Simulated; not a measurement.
# ZrB (Fm-3m): further runs

The runs below take ZrB through single point, relaxation of cell and atoms, with PBE.

All numbers are computed with an electronic-structure code; they aren't measurements. Logs are shortened: lines on timing, memory, paths and dates and some standing lists are left out, and cuts for length are marked.

## Step 1: The structure

It takes space group Fm-3m (No. 225, cubic). Conventional cell: a = 4.650 Å, b = 4.650 Å, c = 4.650 Å, α = 90.00°, β = 90.00°, γ = 90.00°. Zr (site symmetry m-3m) has 6 B at 2.33 Å as nearest neighbours. Around B (site symmetry m-3m) lie 6 Zr at 2.33 Å.

## Step 2: Single point, PBE

input.yaml reads:

```yaml
crystal:
  lattice:
    - [0.0, 2.325, 2.325]
    - [2.325, 0.0, 2.325]
    - [2.325, 2.325, 0.0]
  atoms:
    - { symbol: Zr, position: [0.0, 0.0, 0.0] }
    - { symbol: B, position: [0.5, 0.5, 0.5] }
hamiltonian:
  xc: pbe
  pseudopotentials: { kind: paw }
kpoints:
  mp_grid: { grid: [10, 10, 10] }
scf:
  occupations: { method: gaussian, width: 0.011 }
output:
  forces: true
  stress: true
  eigenvalues: true
  write_density: true
  write_potential: true
  elf: true
  volumetric_format: npy
```

Potentials or basis: built-in PAW.

Launch:

```bash
$ dft run input.yaml --threads 2 --pin off --max-ram 5632MiB --backend cpu --events-out ev --progress --plain --runs-dir out
```

Standard output:

```text
Warning: RAYON_NUM_THREADS=2 ignored (pool sized by the plan → 2); use --threads N
Engine: dft, aarch64-unknown-linux-gnu
Pseudopotentials: kind: paw
Pseudopotential: Zr, paw, valence charge 12, recommended cutoff 420 eV (normal), Zr.paw
Pseudopotential: B, paw, valence charge 3, recommended cutoff 420 eV (normal), B.paw
Functional definition: PBE
  parameter kappa = 0.804
  parameter beta = 0.06672455060314922
  exchange = pbe_x(kappa = kappa, mu = beta*pi^2/3)
  correlation = pbe_c(beta = beta)
Crystal: 2 atoms, lattice volume = 25.136 Å³
Basis set: ecut = 420 eV, 531 PW (Γ), exchange–correlation on 48×48×48 points (8 copies of the dense FFT grid, shifted against one another)
Bands: 12, of which v1, the nominal top of the filled ones, is band 8 counted from 1 (7 counted from 0)
Symmetry: 48 space group operations
Space group: Fm-3m (ITA 225), of the structure as read, at distance tolerance 2.9e-5 Å
k-points: 47 of 1000
Non-local potential: Zr, projectors of the file, l = 0: 3, l = 1: 2, l = 2: 2, l = 3: 2
Non-local potential: B, projectors of the file, l = 0: 2, l = 1: 2, l = 2: 1
PAW form: soft (Blöchl's): semilocal exchange-correlation on the pseudo side does not see the compensation charge
PAW one-centre angular grid: Zr, 590 points (default); XC on 64 Gauss nodes
PAW one-centre angular grid: B, 110 points (default); XC on 64 Gauss nodes
Initial density: superposition of atomic densities (neutral atoms: chi_scale 0, normalization atom), corrected by the library's trained network
Initial wavefunctions: pseudopotential atomic-orbital guess
Functional: x = pbe(κ = 0.804, μ = 0.2195149727645171), c = pbe(β = 0.06672455060314922)
SCF iter   1: F=—  HF=-4340.119488 eV  |F-HF|=—  |Δ(HF+E_count)|=         —  Δρ=3.88e-3  dr2=3.59e-3  ethr=1.77e-3  ⟨swp⟩=5.8  Hψ=2903  notcnv=0
preconditioner: auto → none  [insulator: Δε(μ)=0.072 eV  Ē_g=18.345 eV  σ=0.011 eV  W_gap=0.83  n_scr=8 (ndim 8)  ℏωp=26.7 eV  f_vac=0.000  D(μ)=3.08/eV (n_scr^D=58)  ε∞_Penn≈3.1]
SCF iter   2: F=—  HF=-4340.118673 eV  |F-HF|=—  |Δ(HF+E_count)|=   8.15e-4  Δρ=1.69e-3  dr2=4.92e-4  ethr=2.39e-5  ⟨swp⟩=2.7  Hψ=1337  notcnv=0  defer=29
SCF iter   3: F=—  HF=-4340.118638 eV  |F-HF|=—  |Δ(HF+E_count)|=   3.44e-5  Δρ=4.19e-4  dr2=3.98e-5  ethr=3.28e-6  ⟨swp⟩=2.6  Hψ=863  notcnv=0  defer=29
SCF iter   4: F=—  HF=-4340.118635 eV  |F-HF|=—  |Δ(HF+E_count)|=   3.33e-6  Δρ=1.11e-4  dr2=3.63e-6  ethr=2.66e-7  ⟨swp⟩=2.1  Hψ=712  notcnv=0  defer=29
iter 5 did not close the SCF: its close was put off for the readings that it lacked (scf_convergence_deferred on its scf_iter line)
SCF iter   5: F=-4340.118634 eV  HF=-4340.118634 eV  |F-HF|=1.08e-8  |Δ(HF+E_count)|=   8.03e-7  Δρ=2.28e-5  dr2=4.61e-8  ethr=2.42e-8  ⟨swp⟩=2.1  Hψ=692  notcnv=0  defer=29
SCF iter   6: F=-4340.118634 eV  HF=-4340.118634 eV  |F-HF|=2.04e-10  |Δ(HF+E_count)|=   2.35e-8  Δρ=1.50e-6  dr2=4.46e-10  ethr=3.07e-10  ⟨swp⟩=6.4  Hψ=3146  notcnv=0
SCF 1 converged in 6 iterations: F = -4340.118634 eV  dr2 = 4.46e-10
SCF converged after 6 iterations
Free energy (F): -4340.118634 eV
Harris-Foulkes:  -4340.118634 eV  (|F-HF|=2.04e-10)
Internal energy: -4340.118448 eV  (E = F + TS)
E sigma→0 (E₀):  -4340.118541 eV
Entropy (-TS):   -0.000187 eV (-0.093 meV/atom)
Fermi energy:    14.558830 eV
--- Per-component energies (eV) ---
  E_band       = -41.915763
  E_kinetic    = 388.570878
  E_local      = -561.295113  (includes V_loc(G=0)·N_el)
  E_nonlocal   = 92.670154
  E_hartree    = 177.340073
  E_xc         = -196.876372
  E_vxc        = -233.194536  (∫ρ·V_xc dr)
  E_paw        = -3032.901562  (= ΣΔE_a)
  E_vpaw       = -83.346916  (= ΣTr[D̂ρ^β])
  E_aug_tail   = 0.000018  (compensation charges beyond the density's cutoff)
  E_ewald      = -1207.626524
  E_smearing   = -0.000187  (= −TS)
  E_closure    = 0.000000  (closes the sum)
  Σ components = -4340.118634   (vs F -4340.118634, Δ=0.00e0)
--- Forces (eV/Å), atoms counted from 1 ---
  atom   1  Zr    -0.00000000     0.00000000    -0.00000000
  atom   2  B      0.00000000    -0.00000000    -0.00000000
  max |Σ_I F_I| component: 2.86e-30 eV/Å
--- Stress (GPa, compression-positive) ---
       34.450878       0.000000       0.000000
        0.000000      34.450878       0.000000
       -0.000000       0.000000      34.450878
  P = ⅓ Tr σ = 34.4509 GPa (344.509 kbar)
--- Band table (eV; the first three rows and the last of 47) ---
  k-point 0: bands = ["-32.1991", "-9.9461", "-9.9461", "-9.9461", "6.2254", "16.4860", "16.4860", "16.4860", "18.2623", "18.2623", "18.3594", "18.3594"]
  k-point 1: bands = ["-32.1877", "-10.0445", "-9.9552", "-9.9552", "6.4978", "15.7133", "16.1786", "16.1786", "17.1560", "17.1560", "18.7374", "20.3107"]
  k-point 2: bands = ["-32.1578", "-10.2942", "-9.9788", "-9.9788", "7.2474", "14.3615", "14.9596", "14.9596", "17.6732", "17.6732", "19.2140", "22.5615"]
  k-point 46: bands = ["-32.0376", "-10.6280", "-10.4652", "-10.2889", "8.9209", "13.4763", "13.7435", "13.8620", "18.9823", "20.4600", "21.5096", "22.7163"]
```

Wall time 0.95 s (2 threads of Arm Neoverse V1, shared host); peak memory 0.29 GiB.

Results:

```
Free energy            : -4340.1186 eV
Pressure               : 34.5 GPa
Band gap on the k mesh : none (metal or under the smearing width)
```

Caveat: the pressure on the cell as given is tens of GPa.

## Step 3: Relaxation of cell and atoms, PBE

input.yaml: that of step 2 with these lines changed.

```diff
@@ -14,3 +14,3 @@
 scf:
-  occupations: { method: gaussian, width: 0.011 }
+  occupations: { method: fermi_dirac, width: 0.05 }
 output:
@@ -23 +23,5 @@
   volumetric_format: npy
+relax:
+  f_tol: 0.01
+  max_steps: 40
+  cell: { stress_tol: 0.05 }
```

Potentials or basis: built-in PAW.

Launch:

```bash
$ dft run input.yaml --threads 2 --pin off --max-ram 5632MiB --backend cpu --events-out ev --progress --plain --runs-dir out
```

Standard output:

```text
Warning: RAYON_NUM_THREADS=2 ignored (pool sized by the plan → 2); use --threads N
[... 9 set-up lines as earlier in the session ...]
Crystal: 2 atoms, lattice volume = 25.136 Å³
Basis set: ecut = 420 eV, 531 PW (Γ), exchange–correlation on 48×48×48 points (8 copies of the dense FFT grid, shifted against one another)
Bands: 12, of which v1, the nominal top of the filled ones, is band 8 counted from 1 (7 counted from 0)
[... 2 set-up lines as earlier in the session ...]
k-points: 47 of 1000
[... 8 set-up lines as earlier in the session ...]
SCF iter   1: F=—  HF=-4340.124128 eV  |F-HF|=—  |Δ(HF+E_count)|=         —  Δρ=3.35e-3  dr2=2.66e-3  ethr=1.77e-3  ⟨swp⟩=5.1  Hψ=2836  notcnv=0
[... 101 lines left out ...]
E sigma→0 (E₀):  -4340.529355 eV
Entropy (-TS):   -0.012453 eV (-6.227 meV/atom)
Fermi energy:    12.161395 eV
--- Per-component energies (eV) ---
  E_band       = -82.674909
  E_kinetic    = 378.736598
  E_local      = -638.174027  (includes V_loc(G=0)·N_el)
  E_nonlocal   = 91.657771
  E_hartree    = 198.304072
  E_xc         = -193.637307
  E_vxc        = -228.874081  (∫ρ·V_xc dr)
  E_paw        = -3032.271815  (= ΣΔE_a)
  E_vpaw       = -82.629334  (= ΣTr[D̂ρ^β])
  E_aug_tail   = 0.000023  (compensation charges beyond the density's cutoff)
  E_ewald      = -1145.138445
  E_smearing   = -0.012453  (= −TS)
  E_closure    = 0.000000  (closes the sum)
  Σ components = -4340.535582   (vs F -4340.535582, Δ=0.00e0)
--- Forces (eV/Å), atoms counted from 1 ---
  atom   1  Zr    -0.00000000     0.00000000    -0.00000000
  atom   2  B      0.00000000     0.00000000    -0.00000000
  max |Σ_I F_I| component: 1.97e-30 eV/Å
--- Stress (GPa, compression-positive) ---
        0.002180      -0.000000      -0.000000
       -0.000000       0.002180      -0.000000
       -0.000000      -0.000000       0.002180
  P = ⅓ Tr σ = 0.0022 GPa (0.022 kbar)
--- Band table (eV; the first three rows and the last of 47) ---
  k-point 0: bands = ["-35.3039", "-13.1324", "-13.1324", "-13.1324", "4.1303", "13.9152", "13.9152", "13.9152", "15.3083", "15.3083", "15.5951", "15.5951"]
  k-point 1: bands = ["-35.2984", "-13.1865", "-13.1379", "-13.1379", "4.3519", "13.2360", "13.6367", "13.6367", "14.4615", "14.4615", "15.8766", "17.1617"]
  k-point 2: bands = ["-35.2839", "-13.3253", "-13.1522", "-13.1522", "4.9769", "11.9749", "12.5809", "12.5809", "14.8875", "14.8875", "16.2411", "19.0578"]
  k-point 46: bands = ["-35.2265", "-13.5176", "-13.4260", "-13.3270", "6.7262", "11.1054", "11.1418", "11.5012", "15.9663", "17.1654", "17.8996", "18.8422"]
--- Relaxed structure (5 steps of the walk, 5 accepted, 2 SCFs on fresh bases) ---
  F+E_penalty+E_count = -4340.53558191 eV   max|allowed force component| = 1.381e-30 eV/Å   (the final SCF, on the basis selected at the relaxed cell)
  cell:  # Å, volume = 29.4797 Å³
    - [1.907679423800304e-33, 2.451870932420735, 2.451870932420735]
    - [2.451870932420735, 6.356476611037249e-33, 2.451870932420735]
    - [2.451870932420735, 2.451870932420735, 1.4363575107574622e-33]
  atoms:
    - { symbol: Zr, position: [1.3805949422134352e-35, -1.0354462066601633e-35, -2.0708924133200142e-35] }
    - { symbol: B, position: [0.5, 0.5, 0.5] }
```

v_z.tsv:

```text
# z_ang	v_es[eV]	v_tot[eV]
# format = dft-planar-average/11
# xc	pbe
# density_cutoff_ev	1680
# datasets	Zr=:simpson_from_first_knot:soft	B=:simpson_from_first_knot:soft
# lattice	0.000000000	2.451870932	2.451870932
# lattice	2.451870932	0.000000000	2.451870932
# lattice	2.451870932	2.451870932	0.000000000
# sites	2
# site	40	-0.000000000	-0.000000000	0.000000000
# site	5	2.451870932	2.451870932	2.451870932
0.000000	-1.860649e0	-1.449187e1
0.144478	-1.487438e0	-1.408618e1
0.288956	-4.169146e-1	-1.290679e1
0.433434	1.217345e0	-1.107089e1
0.577912	3.210404e0	-8.787503e0
0.722389	5.306278e0	-6.342806e0
[... 16 lines left out ...]
3.178513	-4.169146e-1	-1.290679e1
3.322991	-1.487438e0	-1.408618e1
```

Wall time 5.4 s (2 threads of Arm Neoverse V1, shared host); peak memory 0.31 GiB.

Results:

```
Free energy                            : -4340.5356 eV
Relaxed volume                         : 14.74 Å³/atom
Relaxed cell                           : a = 3.467 Å, b = 3.467 Å, c = 3.467 Å, α = 60.00°, β = 60.00°, γ = 60.00°
Space group after relaxing (to 0.05 Å) : Fm-3m (No. 225)
Energy gained by relaxing              : 206.0 meV/atom
Ionic steps                            : 7
Pressure after relaxing                : 0.0 GPa
Band gap on the k mesh                 : none (metal or under the smearing width)
```

Step by step:
| step | energy change (eV) | largest force (eV/Å) | volume (Å³) |
| --- | --- | --- | --- |
| 1 | 0.0000 | 0.0000 | 25.14 |
| 2 | -0.4043 | 0.0000 | 28.99 |
| 3 | -0.4076 | 0.0000 | 29.36 |
| 4 | -0.4077 | 0.0000 | 29.45 |
| 5 | -0.4121 | 0.0000 | 29.45 |
| 6 | -0.4121 | 0.0000 | 29.48 |
| 7 | -0.4121 | 0.0000 | 29.48 |

Final structure:
```yaml
crystal:
  lattice:
    - [0.00000, 2.45187, 2.45187]
    - [2.45187, 0.00000, 2.45187]
    - [2.45187, 2.45187, 0.00000]
  atoms:
    - { symbol: Zr, position: [0.00000, 0.00000, 0.00000] }
    - { symbol: B, position: [0.50000, 0.50000, 0.50000] }
```

Caveat: the volume moved by over 15 %; the plane-wave basis is chosen anew once the cell has moved, so the energies of steps on either side of that aren't comparable; the volume moved by +17 % from the deposited cell, more than functionals usually miss. PBE usually gives volumes a little too large and moduli too small.
